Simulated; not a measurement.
Runs of the program on NiTe2 (Melonite). The structure is trigonal, space group P-3m1 (No. 164). The conventional cell has a = 3.861 Å, b = 3.861 Å, c = 5.297 Å, α = 90.00°, β = 90.00°, γ = 120.00°. Te (site symmetry 3m) has 3 Ni at 2.59 Å as nearest neighbours. Around Ni (site symmetry -3m) lie 6 Te at 2.59 Å.

```csv
task,level,spin,cell,k mesh,points for each segment of the path,gap on the mesh (eV),pressure (GPa),moment (μB),relaxed volume (Å³/atom),largest force (eV/Å)
relaxation of cell and atoms,LDA,"collinear, ferromagnetic start",relaxed,8 × 8 × 5,-,none,0.0,0.00,(a),0.01
relaxation of cell and atoms,PBEsol,"collinear, ferromagnetic start",relaxed,8 × 8 × 5,-,none,0.0,0.00,(b),-
band structure,PBE,"non-collinear, ferromagnetic start, SOC",as given,6 × 6 × 4,14,none,1.0,0.00,-,(c)
band structure,PBEsol,"collinear, ferromagnetic start",as given,8 × 8 × 5,14,none,-3.1,0.00,-,0.22
band structure,LDA,"non-collinear, ferromagnetic start, SOC",as given,6 × 6 × 4,14,none,-5.2,0.00,-,0.43
```

Alike in all rows: potentials or basis built-in PAW; cutoff (eV) 420; smearing fermi-dirac 0.05 eV.

Question: Estimate the missing entries.

Answer: (a) 21.23; (b) 21.76; (c) 0.08.

Caveats: the starting moments weren't kept; the PAW data sets come from PBE, with cores solved anew for the run's functional, which leaves a small shift of forces and pressure (some runs); the plane-wave basis is chosen anew once the cell has moved, so the energies of steps on either side of that aren't comparable (some runs); the thresholds are loose for stress (some runs); spin-orbit coupling is left out, which moves the levels of the heavy elements (some runs).

A k mesh can miss the band edges, and rows without SOC leave out spin-orbit coupling on Te.

A gap of «none» marks a metal or a gap under the smearing width.

Wall time of the runs with 3 atoms in the input: PBEsol band structure, 8.3 s; LDA cell relaxation, 10 s; PBEsol cell relaxation, 18 s; PBE band structure with spin-orbit coupling, 27 s; LDA band structure with spin-orbit coupling, 59 s. They ran on 2 threads of AMD EPYC 9R45 (Zen 5) or Intel Xeon 6975P-C (Granite Rapids). Launch command: `dft run input.yaml --threads 2 --pin off --max-ram 5632MiB --backend cpu --events-out ev --progress --plain --runs-dir out`. The times give a sense of scale, and aren't a controlled comparison. The hosts were shared, and the program was a development build.
